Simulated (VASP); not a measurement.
# GaAs: energy and pressure at two fixed cells

GaAs, R3m (no. 160), 2 atoms in the cell. R2SCAN; PAW potentials As, Ga_d (PBE set).

The cell is changed on purpose: last atom moved by 0.05 Å along a1+a2+a3.

Second cell: the displaced cell, volume scaled by 1.03.

## Input

INCAR:
```
SYSTEM = GaAs
PREC = Accurate
ENCUT = 900
EDIFF = 1E-8
ISMEAR = 0
SIGMA = 0.02
LREAL = .False.
LASPH = .True.
GGA_COMPAT = .False.
ALGO = Normal
NELM = 150
ISIF = 2
LWAVE = .False.
LCHARG = .False.
METAGGA = R2SCAN
LMIXTAU = .True.
NBANDS = 16
KPAR = 4
ADDGRID = .True.
LMAXTAU = 8
```

KPOINTS:
```
Automatic mesh
0
Gamma
  10 10 10
  0 0 0
```

POSCAR.step1:
```
GaAs
1.0
    0.0000000000      2.8548404342      2.8548404342
    2.8548404342      0.0000000000      2.8548404342
    2.8548404342      2.8548404342      0.0000000000
As Ga
1 1
Direct
    0.7500000000      0.7500000000      0.7500000000
    0.0051059500      0.0051059500      0.0051059500
```

POSCAR.step2:
```
GaAs
1.0
    0.0000000000      2.8268500000      2.8268500000
    2.8268500000      0.0000000000      2.8268500000
    2.8268500000      2.8268500000      0.0000000000
As Ga
1 1
Direct
    0.7500000000      0.7500000000      0.7500000000
    0.0051059500      0.0051059500      0.0051059500
```

Commands (each step's output is kept before the next begins):
```
cat potpaw_PBE.64/As/POTCAR potpaw_PBE.64/Ga_d/POTCAR > POTCAR
cp POSCAR.step1 POSCAR
mpirun -np 4 vasp_std > vasp.out
rm WAVECAR CHG
cp POSCAR.step2 POSCAR
mpirun -np 4 vasp_std > vasp.out
```

## Result

- Energy of the cell in POSCAR.step1 less that of the cell in POSCAR.step2 (eV/atom): 0.0017
- Pressure on the cell in POSCAR.step2 (GPa): 0.7
- Gap of the cell in POSCAR.step2 on the mesh (eV): 0.82

POSCAR.step1 is the displaced cell, volume scaled by 1.03; POSCAR.step2 is the given cell with its last atom moved by 0.05 A along a1+a2+a3, and the other values belong to it.

Limits: One atom is displaced by 0.05 Å on purpose; pressure, forces and gap belong to that cell (POSCAR.step2), and the energy difference is that of POSCAR.step1 less this one; the gap is that of the mesh's own k points, so odd and even meshes can disagree.

VASP 6.6.1 took 407 s on 4 cores (AMD EPYC 9R45 (Zen 5)), a shared host.
